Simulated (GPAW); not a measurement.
# ZrVSi (P4/nmm) in GPAW: equation of state with LDA

Aim: the equation of state of ZrVSi with LDA.

All numbers are computed with GPAW 26.7.0; they aren't measurements. Logs are shortened: lines on timing, memory, paths and dates and some standing lists are left out, and cuts for length are marked. The log counts tension as positive stress, the text compression.

**1. The crystal as given**

Symmetry: P4/nmm, No. 129, tetragonal system. The conventional cell has a = 3.695 Å, b = 3.695 Å, c = 7.212 Å, α = 90.00°, β = 90.00°, γ = 90.00°. Zr (site symmetry 4mm) has 5 Si at 2.72 to 2.78 Å as nearest neighbours. V (site symmetry -4m2) is surrounded by 4 Si at 2.61 Å and 4 V at 2.61 Å. Around Si (site symmetry 4mm) lie 4 V at 2.61 Å and 5 Zr at 2.72 to 2.78 Å.

**2. Equation of state, LDA, collinear spin, ferromagnetic start**

The input, run.py:

```python
from ase import Atoms
from ase.eos import EquationOfState
from ase.io import Trajectory
from ase.units import GPa
from gpaw import GPAW, PW

atoms = Atoms(['Zr', 'Zr', 'V', 'V', 'Si', 'Si'],
              cell=[[3.695, 0.0, 0.0],
                    [0.0, 3.695, 0.0],
                    [0.0, 0.0, 7.212]],
              scaled_positions=[[0.0, 0.5, 0.36],
                                [0.5, 0.0, 0.64],
                                [0.5, 0.5, 0.0],
                                [0.0, 0.0, 0.0],
                                [0.0, 0.5, 0.745],
                                [0.5, 0.0, 0.255]],
              pbc=True)
atoms.set_initial_magnetic_moments([0.0, 0.0, 2.0, 2.0, 0.0, 0.0])

traj = Trajectory('eos.traj', 'w')
volumes, energies = [], []
for x in [0.94, 0.96, 0.98, 1.0, 1.02, 1.04, 1.06]:
    a = atoms.copy()
    a.set_cell(atoms.cell * x**(1 / 3), scale_atoms=True)
    calc = GPAW(mode=PW(600),
                xc='LDA',
                kpts={'size': (5, 5, 3), 'gamma': True},
                occupations={'name': 'fermi-dirac', 'width': 0.05},
                nbands=53,
                convergence={'density': 1e-05, 'energy': 1e-05},
                maxiter=150,
                txt=f'eos-{x:.2f}.txt')
    a.calc = calc
    energies.append(a.get_potential_energy(force_consistent=True))
    volumes.append(a.get_volume())
    p = -a.get_stress()[:3].mean() / GPa
    calc.write(f'eos-{x:.2f}.gpw')
    traj.write(a)
    print(f'{x:.2f} {volumes[-1]:10.4f} A^3 {energies[-1]:14.6f} eV {p:9.3f} GPa', flush=True)

v0, e0, B = EquationOfState(volumes, energies, eos='birchmurnaghan').fit()
print(f'V0 = {v0:.4f} A^3, E0 = {e0:.6f} eV, B0 = {B / GPa:.2f} GPa')
```

Potentials or basis: the program's PAW data sets (release 1.2.1) made for this functional, pw.

Command:

```bash
OMP_NUM_THREADS=1 python run.py
```

Output:

```text
__  _  _
 | _ |_)|_||  |
 |__||  | ||/\| - 26.7.0

Input parameters:
  mode=PW(ecut=600.0),
  convergence={'density': 1e-05, 'energy': 1e-05},
  kpts=MonkhorstPack(size=(5, 5, 3), gamma=True),
  maxiter=150,
  nbands=53,
  occupations=Occupations(name='fermi-dirac', width=0.05),
  xc=XC(name='LDA')

Diagonalizing LCAO Hamiltonian
Converting LCAO to pw mode
   .--------.
  /|        |
 * |        |
 |Si        |
 | |        |
 | | Zr     |
 | |        |
 |Zr        |
 | |        |
 | .-Si-----.
 |/    V   /
 V--------*

Atoms  # Å, Bohr magnetons
|   | symbol |        x |        y |        z |    initial magnetic moments |
|---|--------|----------|----------|----------|-----------------------------|
| 0 |     Zr | 0.000000 | 1.822531 | 2.561230 | ( 0.0000,  0.0000,  0.0000) |
| 1 |     Zr | 1.822531 | 0.000000 | 4.553298 | ( 0.0000,  0.0000,  0.0000) |
| 2 |      V | 1.822531 | 1.822531 | 0.000000 | ( 0.0000,  0.0000,  2.0000) |
| 3 |      V | 0.000000 | 0.000000 | 0.000000 | ( 0.0000,  0.0000,  2.0000) |
| 4 |     Si | 0.000000 | 1.822531 | 5.300324 | ( 0.0000,  0.0000,  0.0000) |
| 5 |     Si | 1.822531 | 0.000000 | 1.814205 | ( 0.0000,  0.0000,  0.0000) |

Unit cell  # Å
| periodic |        x |        y |        z |  lengths |    angles |
|----------|----------|----------|----------|----------|-----------|
|      yes | 3.645061 | 0.000000 | 0.000000 | 3.645061 | 90.000000 |
|      yes | 0.000000 | 3.645061 | 0.000000 | 3.645061 | 90.000000 |
|      yes | 0.000000 | 0.000000 | 7.114529 | 7.114529 | 90.000000 |

Number of symmetries: 8
Symmetry operations  # r_c * U_cc + t_c -> r_c
|   | kind |            matrix            |
|---|------|------------------------------|
| 0 |  E   |  1, 0, 0,  0, 1, 0,  0, 0, 1 |
| 1 |  σ   |  1, 0, 0,  0,-1, 0,  0, 0, 1 |
| 2 |  C2  |  0, 1, 0,  1, 0, 0,  0, 0,-1 |
| 3 |  S4  |  0, 1, 0, -1, 0, 0,  0, 0,-1 |
| 4 |  S4  |  0,-1, 0,  1, 0, 0,  0, 0,-1 |
| 5 |  C2  |  0,-1, 0, -1, 0, 0,  0, 0,-1 |
| 6 |  σ   | -1, 0, 0,  0, 1, 0,  0, 0, 1 |
| 7 |  C2  | -1, 0, 0,  0,-1, 0,  0, 0, 1 |

BZ-sampling:
  Number of BZ points: 75
  Number of IBZ points: 12

  Monkhorst-Pack size: [5, 5, 3]
  Monkhorst-Pack shift: [0, 0, 0]

K-points  # in reciprocal-cell coordinates
|     |                                coordinates |     weight |
|-----|--------------------------------------------|------------|
|   0 | (  0.00000000,   0.00000000,   0.00000000) | 0.01333333 |
|   1 | (  0.00000000,   0.00000000,   0.33333333) | 0.02666667 |
|   2 | (  0.20000000,   0.00000000,   0.00000000) | 0.05333333 |
|   3 | (  0.20000000,   0.00000000,   0.33333333) | 0.10666667 |
|   4 | (  0.20000000,   0.20000000,   0.00000000) | 0.05333333 |
|   5 | (  0.20000000,   0.20000000,   0.33333333) | 0.10666667 |
|   6 | (  0.40000000,   0.00000000,   0.00000000) | 0.05333333 |
|   7 | (  0.40000000,   0.00000000,   0.33333333) | 0.10666667 |
|   8 | (  0.40000000,   0.20000000,   0.00000000) | 0.10666667 |
|   9 | (  0.40000000,   0.20000000,   0.33333333) | 0.21333333 |
| ... |                                            |            |
[... 90 lines left out ...]
    | kind |    occ | energy [eV] | rcut [Å] |
    |------|--------|-------------|----------|
    |   3s |  2.000 |     -10.878 |    1.058 |
    |   3p |  2.000 |      -4.162 |    1.058 |
    |    s |        |      16.334 |    1.058 |
    |    p |        |      23.049 |    1.058 |
    |    d |        |       0.000 |    1.058 |

    Using partial waves for Si as LCAO basis

Reference energy: -262825.755426  # eV

eigensolver:
  PPCG
  Converge bands: occupied
  niter=2

density mixing:
  MSR1-Mixer
  Pratt-step length: 0.05
  Maximum mixing coefficient: 0.75
  Old densities: 10
  SVD Regularization: 0.005
  Good broyden scale: 1.0
  Trust region scale: 1.0
  Backstep threshold: 4.0
  History deletion threshold: 6.0
  Fourier metric: weight=20.0, sigma=0.015

occupation numbers:
  Fermi-Dirac:
    width: 0.0500  # eV

poisson solver:
  ecut: 4800.0  # eV

xc functional:
  name: None

convergence criteria:
- Maximum integral of absolute [dens]ity change: 1e-05 electrons / valence electron
- Maximum [total energy] change in last 3 cyles: 1e-05 eV / valence electron
- Maximum integral of absolute [eigenst]ate change: 4e-08 eV^2 / valence electron
maximum number of iterations: 150

SCF iterations
|iter     | |      energy | eigst |  dens |  magmom |
|---------|-|-------------|-------|-------|---------|
|iter:   1| |  -52.194782 | +0.50 |       |  +4.0135|
|iter:   2| |  -52.140184 | -1.10 | -0.98 |  +3.8608|
|iter:   3| |  -72.514599 | -0.28 | -0.99 |  +2.0085|
|iter:   4| |  -81.733910 | +0.07 | -0.53 |  +2.6503|
|iter:   5| |  -52.160760 | -0.58 | -0.52 |  +2.6633|
|iter:   6| |  -52.003464 | -1.53 | -1.17 |  +1.5494|
|iter:   7| |  -52.160315 | -2.08 | -1.54 |  +0.4077|
|iter:   8| |  -52.146198 | -2.84 | -1.74 |  +0.2078|
|iter:   9| |  -52.125560 | -3.29 | -1.87 |  +0.1987|
|iter:  10| |  -52.107028 | -3.50 | -2.00 |  +0.1655|
|iter:  11| |  -52.107228 | -4.19 | -2.36 |  +0.0882|
|iter:  12| |  -52.107169c| -4.62 | -2.64 |  +0.0369|
|iter:  13| |  -52.107288c| -5.14 | -3.02 |  +0.0105|
|iter:  14| |  -52.107341c| -6.25 | -3.59 |  +0.0036|
|iter:  15| |  -52.107340c| -7.36 | -4.11 |  +0.0027|
|iter:  16| |  -52.107344c| -8.21c| -4.42 |  +0.0008|
|iter:  17| |  -52.107345c| -8.79c| -5.05c|  +0.0002|

Converged in 17 steps
Energy contributions relative to reference atoms: (reference = -262825.755426)

Energy contributions:
  Kinetic:          25.470764
  Coulomb:         -24.342460
  Zero:              0.974766
  External:          0.000000
  Xc:              -54.191903
  Entropy:          -0.037022
  Spinorbit:         0.000000
  ----------------------------
  Free energy:     -52.125856
  Extrapolated:    -52.107345

dipole moment: (-30.101208, -30.101208, -34.585954)  # |e|*Ang

Total magnetic moment: (0.000000, 0.000000, 0.000170)

Local magnetic moments
|        x |        y |        z |
|----------|----------|----------|
| 0.000000 | 0.000000 | 0.000023 |  # Zr   0
| 0.000000 | 0.000000 | 0.000023 |  # Zr   1
| 0.000000 | 0.000000 | 0.000045 |  # V    2
| 0.000000 | 0.000000 | 0.000018 |  # V    3
| 0.000000 | 0.000000 | 0.000001 |  # Si   4
| 0.000000 | 0.000000 | 0.000001 |  # Si   5

Fermi level: 9.666
Eigenvalues  # (at kpt = [0.000, 0.000, 0.000])
| band index |      eig [eV] | occ [0-1] |      eig [eV] | occ [0-1] |
|------------|---------------|-----------|---------------|-----------|
|          0 |       -53.699 |     1.000 |       -53.699 |     1.000 |
|        ... |               |           |               |           |
|         19 |         6.329 |     1.000 |         6.329 |     1.000 |
|         20 |         7.426 |     1.000 |         7.426 |     1.000 |
|         21 |         7.426 |     1.000 |         7.426 |     1.000 |
|         22 |         7.433 |     1.000 |         7.433 |     1.000 |
|         23 |         7.600 |     1.000 |         7.600 |     1.000 |
|         24 |         7.975 |     1.000 |         7.975 |     1.000 |
[... 8 lines left out ...]
|         33 |        11.963 |     0.000 |        11.963 |     0.000 |
|         34 |        12.120 |     0.000 |        12.120 |     0.000 |
|        ... |               |           |               |           |
|         52 |        21.482 |     0.000 |        21.482 |     0.000 |

No gap
No difference between direct/indirect transitions

Stress tensor  # eV/Ang^3
|        x |        y |        z |
|----------|----------|----------|
| 0.019488 | 0.000000 | 0.000000 |
| 0.000000 | 0.019488 | 0.000000 |
| 0.000000 | 0.000000 | 0.004639 |

# Writing to eos-0.96.gpw (mode='')
```

stdout:

```text
0.94    92.5577 A^3     -52.131295 eV     1.338 GPa
0.96    94.5270 A^3     -52.125856 eV    -2.329 GPa
0.98    96.4963 A^3     -52.077597 eV    -5.626 GPa
1.00    98.4656 A^3     -51.990876 eV    -8.587 GPa
1.02   100.4349 A^3     -51.869631 eV   -11.245 GPa
1.04   102.4042 A^3     -51.717458 eV   -13.631 GPa
1.06   104.3736 A^3     -51.537359 eV   -15.772 GPa
V0 = 93.2978 A^3, E0 = -52.134573 eV, B0 = 176.41 GPa
```

Run time: 14 min. Hardware: 1 thread of Arm Neoverse V2, shared host; peak memory 0.56 GiB.

Results:

```yaml
Equilibrium_volume: 15.55 Å³/atom
Bulk_modulus_at_fixed_shape_and_positions: 176 GPa
Pressure_derivative_of_the_bulk_modulus: 4.1
```

Energy against volume, from the lowest point:
```csv
volume (Å³/atom),energy (meV/atom)
15.426,0.00
15.754,0.91
16.083,8.95
16.411,23.40
16.739,43.61
17.067,68.97
17.396,98.99
```

Caveat: the cell was scaled at fixed shape and fractional positions, which overstates the stiffness of a crystal with free parameters, most of all of layers and chains.
